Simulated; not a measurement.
RuPbO3:

```
Pb Ru O
1.0
     4.00014    0.00000    0.00000
     0.00000    4.00014    0.00000
     0.00000    0.00000    4.00014
Pb Ru O
1 1 3
Direct
  0.50000 0.50000 0.50000
  0.00000 0.00000 0.00000
  0.50000 0.00000 0.00000
  0.00000 0.50000 0.00000
  0.00000 0.00000 0.50000
```

The cell comes from a database or a generator and needn't be the stable form of this composition.

Base run:

```yaml
Program: an electronic-structure code
Functional: r2SCAN
Potentials_or_basis: built-in PAW
Cutoff: "500 eV (not typed: the program's choice for these potentials)"
k_mesh: 5 × 5 × 5
Occupations: fermi-dirac, width 0.05 eV
Spin: no spin polarisation
```

Its results: band gap on the k mesh none (metal or under the smearing width); pressure -7.4 GPa.

Question: The run is repeated on the same cell with these changes: functional from r2SCAN to revPBE; cutoff from 500 eV (not typed: the program's choice for these potentials) to 420 eV (not typed: the program's choice for these potentials). What comes out?

Answer: Band gap on the k mesh none (metal or under the smearing width); pressure 0.6 GPa.

Caveats: spin-orbit coupling is left out, which moves the levels of the heavy elements; the PAW data sets come from PBE, with cores solved anew for the run's functional, which leaves a small shift of forces and pressure.

Wall time of the runs with 5 atoms in the input: revPBE band structure, 4 s; r2SCAN band structure, 7 s. They ran on 2 threads of Arm Neoverse V1. Launch command: `dft run input.yaml --threads 2 --pin off --max-ram 5632MiB --backend cpu --events-out ev --progress --plain --runs-dir out`. This isn't a like-for-like benchmark. The hosts were shared, and the program was a development build.
